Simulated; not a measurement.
Crystal: P.

```xyz
4
Lattice="1.6477 -5.4650 0.0000 1.6477 5.4650 0.0000 0.0000 0.0000 4.5436" Properties=species:S:1:pos:R:3 pbc="T T T"
P     1.6477   -4.4173    2.6754
P     1.6477    4.4173    1.8683
P     1.6477   -1.0477    0.4035
P     1.6477    1.0477    4.1401
```

Base run:

| Quantity | Value |
| --- | --- |
| Program | unnamed code |
| Functional | LDA |
| Potentials or basis | all-electron LAPW, scalar-relativistic |
| Cutoff | 223 eV (chosen from the basis error) |
| Basis error allowed | 0.002 eV/atom |
| k mesh | 8 × 8 × 6 |
| Occupations | fermi-dirac, width 0.05 eV |
| Spin | no spin polarisation |

Its results: band gap on the k mesh 0.02 eV, direct; pressure -2.0 GPa; largest force 0.197 eV/Å.

**Question.** After a change of settings the same cell gave: band gap on the k mesh 0.24 eV, direct; pressure 0.7 GPa; largest force 0.089 eV/Å. Which change was it?
A. functional from LDA to r2SCAN
B. functional from LDA to PBEsol
C. functional from LDA to PBE

**Answer.** A.

r2SCAN gives the wider gap, since meta-GGAs in the generalised Kohn-Sham scheme recover part of the derivative discontinuity.

Wall time of the runs with 4 atoms in the input: PBE band structure, 21 s; r2SCAN band structure, 22 s; LDA band structure, 22 s; PBEsol band structure, 24 s. They ran on 2 threads of Arm Neoverse V2. The times give a sense of scale, and aren't a controlled comparison. The hosts were shared with other jobs. The program was a development build.
